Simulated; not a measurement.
# Al3GaN4: input, output and frames of a trajectory

Theory: DFT PBE, scalar-relativistic, plane waves, PAW. The runs took a 420 eV cutoff, a shifted (0.5, 0.5, 0.5 steps) 2×2×2 mesh and Fermi–Dirac smearing (0.02 eV). The mesh is coarse. No spin polarisation.

16 atoms, starting at 1.00 times the perfect crystal's volume (space group P-43m, the cell as given, not relaxed at this level); Nosé–Hoover thermostat at 200 K, fixed cell; 30 steps of 8 fs. The run is short and not equilibrated. The time step is too long for these atoms, so the motion is inaccurate.

The run converged.

Command:
```bash
dft run input.yaml --threads 4 --pin off --max-ram 5120MiB --backend cpu --events-out ev --progress --plain --runs-dir out
```

Input:
```yaml
crystal:
  lattice:
    - [-4.40143853, 4.40143853, 0.0]
    - [0.0, 4.40143853, -4.40143853]
    - [-4.40143853, 0.0, -4.40143853]
  atoms:
    - { symbol: Al, position: [0.5, 0.0, 0.0] }
    - { symbol: Al, position: [0.0, 0.5, 0.5] }
    - { symbol: Al, position: [0.5, 0.5, 0.0] }
    - { symbol: Al, position: [0.0, 0.0, 0.5] }
    - { symbol: Al, position: [0.0, 0.5, 0.0] }
    - { symbol: Al, position: [0.5, 0.0, 0.5] }
    - { symbol: Ga, position: [0.5, 0.5, 0.5] }
    - { symbol: Ga, position: [0.0, 0.0, 0.0] }
    - { symbol: "N", position: [0.627918285, 0.116245145, 0.627918285] }
    - { symbol: "N", position: [0.127918285, 0.616245145, 0.127918285] }
    - { symbol: "N", position: [0.627918285, 0.627918285, 0.627918285] }
    - { symbol: "N", position: [0.127918285, 0.127918285, 0.127918285] }
    - { symbol: "N", position: [0.116245145, 0.627918285, 0.627918285] }
    - { symbol: "N", position: [0.616245145, 0.127918285, 0.127918285] }
    - { symbol: "N", position: [0.627918285, 0.627918285, 0.116245145] }
    - { symbol: "N", position: [0.127918285, 0.127918285, 0.616245145] }
basis:
  ecutwfc: 420
kpoints:
  mp_grid: { grid: [2, 2, 2], shift: [0.5, 0.5, 0.5] }
hamiltonian:
  xc: pbe
scf:
  occupations: { method: fermi_dirac, width: 0.02 }
  lower_state_search: "off"
  convergence: { dr2_threshold: 1.0e-07 }
output:
  forces: true
  stress: true
md:
  timestep: 8.0
  n_steps: 30
  ensemble: nvt_nose_hoover
  temperature: 200.0
  initial_velocities: maxwell_boltzmann
  seed: 96941
```

Output (its end):
```
...
SCF converged after 8 iterations
Free energy (F): -13880.682367 eV
Harris-Foulkes:  -13880.682367 eV  (|F-HF|=2.05e-8)
Internal energy: -13880.682367 eV  (E = F + TS)
E sigma→0 (E₀):  -13880.682367 eV
Fermi energy:    9.678775 eV
--- Per-component energies (eV) ---
  E_band       = 53.702543
  E_kinetic    = 1451.662269
  E_local      = -6076.469844  (includes V_loc(G=0)·N_el)
  E_nonlocal   = 1282.117184
  E_hartree    = 2663.555515
  E_xc         = -868.761028
  E_vxc        = -916.191137  (∫ρ·V_xc dr)
  E_paw        = -7811.929947  (= ΣΔE_a)
  E_vpaw       = -1014.526464  (= ΣTr[D̂ρ^β])
  E_aug_tail   = 0.000632  (compensation charges beyond the density's cutoff)
  E_ewald      = -4520.857148
  E_smearing   = -0.000000  (= −TS)
  E_closure    = -0.000000  (closes the sum)
  Σ components = -13880.682367   (vs F -13880.682367, Δ=0.00e0)
--- Forces (eV/Å), atoms counted from 1 ---
  atom   1  Al     0.17779077     0.68820639     0.18075173
  atom   2  Al     0.15832791    -0.34480778     0.11331691
  atom   3  Al    -0.09420882     1.04979261    -0.66404471
  atom   4  Al     0.28353599    -0.39204929     0.24906342
  atom   5  Al    -0.14296693     0.58119093     0.95259599
  atom   6  Al    -0.60098154    -0.02813038    -0.27997926
  atom   7  Ga    -1.09931849    -0.32892144     0.10517776
  atom   8  Ga    -0.73484071    -0.21710432    -0.11705210
  atom   9  N      0.75777028     0.17665519    -0.38343780
  atom  10  N      0.42650504     0.18140250    -0.29216213
  atom  11  N      0.52627927    -0.16550687     0.70225290
  atom  12  N      0.68295812    -1.13415070     0.26308454
  atom  13  N      0.13599510     0.45295655    -0.74029136
  atom  14  N     -0.10782661    -0.29672671     0.88800871
  atom  15  N      0.20301915    -0.66802649    -0.31989769
  atom  16  N     -0.57205313     0.44523364    -0.65739952
  max |Σ_I F_I| component: 1.46e-5 eV/Å
--- Stress (GPa, compression-positive) ---
        5.403881       0.045776      -0.852374
        0.045803       5.346827       1.640325
       -0.852379       1.640309       5.307709
  P = ⅓ Tr σ = 5.3528 GPa (53.528 kbar)
--- MD trajectory: 30 steps, t = 0.0 → 240.0 fs ---
  final state: T = 202.0 K   F+E_penalty+E_count = -13880.68236711 eV   E_kin = 0.391599 eV
  conserved energy: peak-to-peak 1.089e-1 eV (6.807e-3 eV/atom) over 240.0 fs
```

Frames along the run (Å, eV/Å; dE is the potential energy from the first frame):

```xyz
16
Lattice="-4.401 4.401 0.000 0.000 4.401 -4.401 -4.401 0.000 -4.401" Properties=species:S:1:pos:R:3:forces:R:3 pbc="T T T" time_fs=0.00 dE_eV=0.0000 T_K=200
Al   -2.201    2.201    0.000    0.015   -0.015    0.024
Al   -2.201    2.201   -4.401    0.015   -0.015    0.024
Al   -2.201    4.401   -2.201    0.015   -0.024    0.015
Al   -2.201    0.000   -2.201    0.015   -0.024    0.015
Al    0.000    2.201   -2.201    0.024   -0.015    0.015
Al   -4.401    2.201   -2.201    0.024   -0.015    0.015
Ga   -4.401    4.401   -4.401    0.003   -0.003    0.003
Ga    0.000    0.000    0.000    0.003   -0.003    0.003
N    -5.527    3.275   -3.275   -0.010    0.001   -0.001
N    -1.126    3.275   -3.275   -0.010    0.001   -0.001
N    -5.527    5.527   -5.527   -0.042    0.042   -0.042
N    -1.126    1.126   -1.126   -0.042    0.042   -0.042
N    -3.275    3.275   -5.527   -0.001    0.001   -0.010
N    -3.275    3.275   -1.126   -0.001    0.001   -0.010
N    -3.275    5.527   -3.275   -0.001    0.010   -0.001
N    -3.275    1.126   -3.275   -0.001    0.010   -0.001
16
Lattice="-4.401 4.401 0.000 0.000 4.401 -4.401 -4.401 0.000 -4.401" Properties=species:S:1:pos:R:3:forces:R:3 pbc="T T T" time_fs=16.00 dE_eV=0.3281 T_K=62
Al   -2.194    2.210   -0.017   -0.225   -0.447    0.105
Al   -2.184    2.195   -4.368   -0.478    0.548   -0.590
Al   -2.200    4.438   -2.165   -0.302    0.214   -0.204
Al   -2.153   -0.023   -2.170   -0.461    0.864   -0.770
Al   -0.020    2.222   -2.218    0.580   -0.099   -0.060
Al   -4.381    2.180   -2.241   -0.442    0.516    0.921
Ga   -4.422    4.366   -4.385    0.909    0.623   -0.602
Ga   -0.015    0.011   -0.019    0.668   -0.777    0.761
N    -5.544    3.274   -3.299    0.446   -0.232    0.412
N    -1.183    3.300   -3.225    0.788    0.012   -0.779
N    -5.514    5.558   -5.497    0.046   -0.195   -0.285
N    -1.074    1.116   -1.109   -0.799    0.448   -0.570
N    -3.251    3.294   -5.608   -0.493   -0.554    1.654
N    -3.247    3.258   -1.142   -0.700    0.417    0.141
N    -3.271    5.549   -3.289   -0.258   -0.333    0.097
N    -3.290    1.151   -3.276    0.721   -1.006   -0.232
16
Lattice="-4.401 4.401 0.000 0.000 4.401 -4.401 -4.401 0.000 -4.401" Properties=species:S:1:pos:R:3:forces:R:3 pbc="T T T" time_fs=40.00 dE_eV=0.3612 T_K=56
Al   -2.224    2.184   -0.021    0.133    0.469    0.108
Al   -2.201    2.234   -4.385    0.687   -0.776    0.535
Al   -2.225    4.484   -2.162    0.399   -0.857   -0.465
Al   -2.172    0.005   -2.211    0.057   -0.932    0.604
Al    0.021    2.245   -2.239   -0.524   -0.021    0.510
Al   -4.375    2.183   -2.191    0.266   -0.418   -0.305
Ga   -4.406    4.352   -4.392   -0.485    0.501    0.302
Ga   -0.008   -0.004   -0.012   -0.138    0.932   -0.359
N    -5.516    3.212   -3.249   -0.363    0.343   -0.369
N    -1.111    3.351   -3.292   -0.682   -0.446    0.684
N    -5.500    5.544   -5.512   -0.220   -0.033    0.284
N    -1.155    1.188   -1.180    0.583   -0.510    0.364
N    -3.286    3.247   -5.443    0.293    0.502   -1.731
N    -3.311    3.313   -1.136    0.736   -0.399   -0.101
N    -3.305    5.528   -3.289    0.165    0.252   -0.016
N    -3.213    1.041   -3.288   -0.906    1.394   -0.046
16
Lattice="-4.401 4.401 0.000 0.000 4.401 -4.401 -4.401 0.000 -4.401" Properties=species:S:1:pos:R:3:forces:R:3 pbc="T T T" time_fs=56.00 dE_eV=0.3048 T_K=92
Al   -2.238    2.202   -0.011    0.773   -0.233   -0.122
Al   -2.165    2.204   -4.368   -0.506    0.258   -0.384
Al   -2.210    4.434   -2.212   -0.104    0.350    0.379
Al   -2.209   -0.051   -2.202    0.877    1.483   -0.715
Al    0.012    2.253   -2.209   -0.393   -0.574    0.092
Al   -4.347    2.150   -2.174   -1.311    1.008    0.200
Ga   -4.404    4.366   -4.392   -0.187   -0.112    0.226
Ga   -0.006    0.014   -0.015   -0.071    0.355   -0.176
N    -5.558    3.213   -3.262    0.767    0.367   -0.046
N    -1.149    3.329   -3.246    0.557   -0.324   -0.658
N    -5.528    5.519   -5.488    0.169    0.111   -0.278
N    -1.130    1.153   -1.164   -0.079   -0.282    0.151
N    -3.243    3.306   -5.577   -0.645   -0.886    1.538
N    -3.245    3.293   -1.139   -0.713    0.062    0.172
N    -3.300    5.551   -3.290   -0.092   -0.322    0.094
N    -3.302    1.173   -3.273    0.962   -1.260   -0.473
16
Lattice="-4.401 4.401 0.000 0.000 4.401 -4.401 -4.401 0.000 -4.401" Properties=species:S:1:pos:R:3:forces:R:3 pbc="T T T" time_fs=72.00 dE_eV=0.1535 T_K=164
Al   -2.192    2.204   -0.007   -0.282   -0.255    0.230
Al   -2.167    2.190   -4.382   -0.537    0.247   -0.502
Al   -2.200    4.401   -2.235   -0.183    0.002    0.410
Al   -2.190   -0.007   -2.236   -0.490   -0.237    0.358
Al   -0.029    2.213   -2.169    0.668   -0.257   -0.434
Al   -4.412    2.187   -2.153    0.386    0.038   -0.552
Ga   -4.408    4.380   -4.385    0.555    0.203   -0.380
Ga   -0.004    0.043   -0.023    0.463   -0.918    0.534
N    -5.498    3.269   -3.283   -0.489   -0.394    0.303
N    -1.117    3.261   -3.281    0.091    0.530    0.081
N    -5.534    5.508   -5.509    0.028   -0.068   -0.349
N    -1.120    1.082   -1.126   -0.658    0.869   -0.311
N    -3.271    3.257   -5.526    0.197    0.308   -0.010
N    -3.270    3.276   -1.120    0.046    0.089   -0.112
N    -3.299    5.533   -3.277    0.293    0.121    0.019
N    -3.275    1.146   -3.301   -0.088   -0.276    0.716
16
Lattice="-4.401 4.401 0.000 0.000 4.401 -4.401 -4.401 0.000 -4.401" Properties=species:S:1:pos:R:3:forces:R:3 pbc="T T T" time_fs=96.00 dE_eV=0.1501 T_K=182
Al   -2.193    2.196    0.034   -0.449    0.290   -0.392
Al   -2.214    2.179   -4.433    0.393    0.087    0.497
Al   -2.199    4.337   -2.217    0.392    0.226   -0.095
Al   -2.214   -0.004   -2.209   -0.452    0.090    0.395
Al    0.007    2.147   -2.184   -0.311    0.852   -0.330
Al   -4.433    2.230   -2.188    0.331   -0.533    0.013
Ga   -4.386    4.416   -4.396   -0.374   -0.053   -0.106
Ga    0.019    0.036   -0.007   -0.476   -0.400    0.046
N    -5.554    3.284   -3.262    0.451    0.262   -0.142
N    -1.091    3.258   -3.304   -0.271   -0.300   -0.061
N    -5.544    5.491   -5.569    0.086    0.294    0.546
N    -1.188    1.156   -1.133    0.767   -0.609    0.101
N    -3.305    3.265   -5.513    0.306    0.009   -0.256
N    -3.277    3.272   -1.123   -0.155   -0.049    0.192
N    -3.248    5.524   -3.255   -0.341   -0.431   -0.089
N    -3.292    1.135   -3.254    0.101    0.266   -0.319
16
Lattice="-4.401 4.401 0.000 0.000 4.401 -4.401 -4.401 0.000 -4.401" Properties=species:S:1:pos:R:3:forces:R:3 pbc="T T T" time_fs=112.00 dE_eV=0.4343 T_K=74
Al   -2.251    2.219    0.038    1.308   -0.545   -0.246
Al   -2.207    2.170   -4.417   -0.287    0.504   -0.375
Al   -2.165    4.305   -2.206   -0.248    0.994    0.355
Al   -2.260   -0.023   -2.138    1.396    1.649   -1.388
Al    0.025    2.182   -2.237   -0.671   -0.487    0.464
Al   -4.396    2.206   -2.216   -1.236    0.735    0.418
Ga   -4.379    4.443   -4.413   -0.800   -0.910    0.230
Ga    0.020    0.009    0.010   -0.557    0.176   -0.270
N    -5.577    3.322   -3.268    0.482   -0.233    0.041
N    -1.138    3.224   -3.305    0.685    0.280   -0.080
N    -5.545    5.523   -5.517    0.258   -0.224   -0.803
N    -1.110    1.135   -1.124   -0.638    0.017    0.189
N    -3.303    3.289   -5.589   -0.352   -0.758    1.381
N    -3.276    3.260   -1.106   -0.273    0.049   -0.150
N    -3.256    5.466   -3.257    0.242    0.362    0.006
N    -3.325    1.217   -3.292    0.692   -1.610    0.228
16
Lattice="-4.401 4.401 0.000 0.000 4.401 -4.401 -4.401 0.000 -4.401" Properties=species:S:1:pos:R:3:forces:R:3 pbc="T T T" time_fs=128.00 dE_eV=0.3138 T_K=135
Al   -2.209    2.202    0.019    0.276    0.060    0.245
Al   -2.219    2.199   -4.427    0.105   -0.515    0.203
Al   -2.150    4.351   -2.171   -0.696   -0.125   -0.426
Al   -2.212    0.072   -2.165    0.069   -1.630    0.083
Al   -0.007    2.181   -2.249    0.566   -0.532    0.944
Al   -4.445    2.232   -2.218    0.840   -0.259   -0.326
Ga   -4.397    4.441   -4.422    0.002   -0.597    0.352
Ga    0.004   -0.015    0.019    0.119    0.142   -0.348
N    -5.525    3.328   -3.270   -0.553   -0.108   -0.085
N    -1.099    3.230   -3.314   -0.581    0.180    0.440
N    -5.513    5.529   -5.567   -0.353    0.058    0.394
N    -1.117    1.117   -1.089   -0.057    0.508   -0.274
N    -3.324    3.227   -5.489    0.397    0.888   -1.076
N    -3.307    3.251   -1.110    0.647    0.038   -0.252
N    -3.236    5.463   -3.260   -0.157    0.667   -0.016
N    -3.256    1.079   -3.285   -0.625    1.224    0.144
16
Lattice="-4.401 4.401 0.000 0.000 4.401 -4.401 -4.401 0.000 -4.401" Properties=species:S:1:pos:R:3:forces:R:3 pbc="T T T" time_fs=144.00 dE_eV=0.2319 T_K=180
Al   -2.144    2.191    0.020   -1.307    0.565   -0.112
Al   -2.225    2.194   -4.423    0.178    0.164    0.447
Al   -2.192    4.395   -2.171   -0.075   -0.089   -0.652
Al   -2.154    0.047   -2.194   -1.212   -0.549    0.218
Al    0.000    2.145   -2.188    0.412    1.302   -0.288
Al   -4.431    2.238   -2.240    0.818   -0.504    0.480
Ga   -4.417    4.418   -4.421    0.650    0.354   -0.060
Ga   -0.010   -0.035    0.017    0.423   -0.107    0.040
N    -5.543    3.317   -3.284    0.401    0.075    0.004
N    -1.133    3.264   -3.258   -0.028   -0.383   -0.213
N    -5.527    5.546   -5.566   -0.085    0.166    0.510
N    -1.129    1.157   -1.100    0.586   -0.823   -0.122
N    -3.281    3.291   -5.530    0.094   -0.035   -0.135
N    -3.255    3.253   -1.149   -0.405    0.138    0.551
N    -3.240    5.556   -3.265   -0.390   -0.716   -0.147
N    -3.283    1.106   -3.257   -0.058    0.443   -0.522
16
Lattice="-4.401 4.401 0.000 0.000 4.401 -4.401 -4.401 0.000 -4.401" Properties=species:S:1:pos:R:3:forces:R:3 pbc="T T T" time_fs=168.00 dE_eV=0.3128 T_K=159
Al   -2.201    2.218   -0.012    0.829   -0.728    0.119
Al   -2.205    2.229   -4.370    0.091   -0.254   -0.538
Al   -2.251    4.453   -2.236    0.620   -0.298    0.823
Al   -2.191   -0.010   -2.232    0.446    0.544   -0.121
Al    0.044    2.252   -2.151   -0.960   -1.275   -0.485
Al   -4.348    2.201   -2.178   -0.757   -0.089   -0.378
Ga   -4.411    4.408   -4.425   -0.296    0.315   -0.060
Ga   -0.012   -0.067    0.019   -0.296    0.742    0.136
N    -5.473    3.273   -3.292   -0.635   -0.197    0.175
N    -1.151    3.257   -3.223    0.138    0.424    0.052
N    -5.547    5.569   -5.520    0.055   -0.205   -0.422
N    -1.081    1.064   -1.121   -0.641    0.997   -0.169
N    -3.260    3.313   -5.535    0.288   -0.012    0.238
N    -3.271    3.289   -1.088    0.346   -0.123   -0.818
N    -3.315    5.534   -3.313    0.367    0.671    0.320
N    -3.303    1.140   -3.340    0.403   -0.513    1.126
16
Lattice="-4.401 4.401 0.000 0.000 4.401 -4.401 -4.401 0.000 -4.401" Properties=species:S:1:pos:R:3:forces:R:3 pbc="T T T" time_fs=184.00 dE_eV=0.4873 T_K=98
Al   -2.192    2.177   -0.038    0.066    0.647    0.605
Al   -2.182    2.248   -4.372   -0.082   -1.116    0.224
Al   -2.230    4.473   -2.214   -0.253   -0.441   -0.026
Al   -2.180    0.021   -2.269    0.910   -1.854    1.536
Al   -0.001    2.252   -2.180    0.256   -0.690    0.522
Al   -4.370    2.177   -2.144    0.239    0.068   -1.384
Ga   -4.412    4.417   -4.431   -0.198   -0.347    0.647
Ga   -0.019   -0.063    0.025    0.376    1.190   -0.697
N    -5.489    3.204   -3.269   -0.197    0.761   -0.298
N    -1.119    3.317   -3.219   -0.597   -0.343   -0.326
N    -5.536    5.536   -5.572   -0.085    0.331    1.234
N    -1.159    1.127   -1.139    0.954   -0.365   -0.186
N    -3.256    3.267   -5.452   -0.070    0.538   -1.288
N    -3.260    3.297   -1.143   -0.048   -0.098    0.192
N    -3.307    5.581   -3.303   -0.148   -0.181    0.183
N    -3.231    1.033   -3.263   -1.124    1.899   -0.938
16
Lattice="-4.401 4.401 0.000 0.000 4.401 -4.401 -4.401 0.000 -4.401" Properties=species:S:1:pos:R:3:forces:R:3 pbc="T T T" time_fs=200.00 dE_eV=0.3505 T_K=169
Al   -2.175    2.180   -0.018   -0.752    0.365   -0.248
Al   -2.174    2.186   -4.365   -0.855    0.933   -0.131
Al   -2.223    4.458   -2.186   -0.100   -0.077   -0.164
Al   -2.123   -0.068   -2.199   -1.269    1.071   -0.252
Al   -0.031    2.199   -2.179    0.693    1.215   -0.497
Al   -4.382    2.160   -2.218   -0.224    0.654    0.528
Ga   -4.417    4.416   -4.417    0.768   -0.371    0.358
Ga   -0.015   -0.018    0.010    0.615    0.207   -0.246
N    -5.533    3.242   -3.292    0.767   -0.072   -0.199
N    -1.165    3.329   -3.261    0.429   -0.278    0.153
N    -5.536    5.550   -5.467    0.223   -0.108   -1.128
N    -1.114    1.141   -1.173   -0.295   -0.756    0.843
N    -3.249    3.298   -5.548   -0.382   -0.425    0.654
N    -3.258    3.282   -1.173   -0.400   -0.113    0.776
N    -3.306    5.601   -3.268    0.303   -0.848   -0.369
N    -3.280    1.157   -3.277    0.480   -1.397   -0.078
16
Lattice="-4.401 4.401 0.000 0.000 4.401 -4.401 -4.401 0.000 -4.401" Properties=species:S:1:pos:R:3:forces:R:3 pbc="T T T" time_fs=224.00 dE_eV=0.3580 T_K=173
Al   -2.236    2.212   -0.013    0.635   -0.586    0.280
Al   -2.247    2.209   -4.391    1.117   -0.771    0.161
Al   -2.212    4.395   -2.162    0.284   -0.262   -0.326
Al   -2.189   -0.049   -2.158    0.102   -0.154   -0.211
Al   -0.008    2.228   -2.242   -0.256   -1.089    0.413
Al   -4.411    2.207   -2.244    0.472   -0.647    0.417
Ga   -4.383    4.401   -4.385   -0.520    0.462   -0.688
Ga    0.023    0.048   -0.017   -0.722   -0.896    0.486
N    -5.496    3.270   -3.315   -0.770   -0.009    0.404
N    -1.137    3.273   -3.264   -0.293    0.206   -0.425
N    -5.516    5.545   -5.580   -0.346   -0.071    1.047
N    -1.141    1.095   -1.102    0.032    0.701   -0.631
N    -3.325    3.222   -5.502    0.553    0.553   -0.435
N    -3.318    3.253   -1.094    0.310    0.340   -0.821
N    -3.252    5.485   -3.281   -0.419    0.813    0.293
N    -3.240    1.030   -3.257   -0.179    1.409    0.037
16
Lattice="-4.401 4.401 0.000 0.000 4.401 -4.401 -4.401 0.000 -4.401" Properties=species:S:1:pos:R:3:forces:R:3 pbc="T T T" time_fs=240.00 dE_eV=0.3131 T_K=202
Al   -2.237    2.184    0.006    0.178    0.688    0.181
Al   -2.205    2.189   -4.410    0.158   -0.345    0.113
Al   -2.176    4.325   -2.176   -0.094    1.050   -0.664
Al   -2.232   -0.016   -2.169    0.284   -0.392    0.249
Al   -0.013    2.172   -2.261   -0.143    0.581    0.953
Al   -4.401    2.197   -2.198   -0.601   -0.028   -0.280
Ga   -4.370    4.407   -4.388   -1.099   -0.329    0.105
Ga    0.029    0.057   -0.014   -0.735   -0.217   -0.117
N    -5.588    3.263   -3.246    0.758    0.177   -0.383
N    -1.131    3.269   -3.307    0.427    0.181   -0.292
N    -5.553    5.517   -5.565    0.526   -0.166    0.702
N    -1.187    1.200   -1.155    0.683   -1.134    0.263
N    -3.317    3.224   -5.482    0.136    0.453   -0.740
N    -3.300    3.288   -1.160   -0.108   -0.297    0.888
N    -3.272    5.526   -3.250    0.203   -0.668   -0.320
N    -3.247    1.106   -3.232   -0.572    0.445   -0.657
```

Wall times with 16 atoms in the input: PBE single point, 1.8 s; PBE dynamics run, 40 s. They ran on 4 threads (processor not recorded). The times give a sense of scale, and aren't a controlled comparison. The program was a development build.
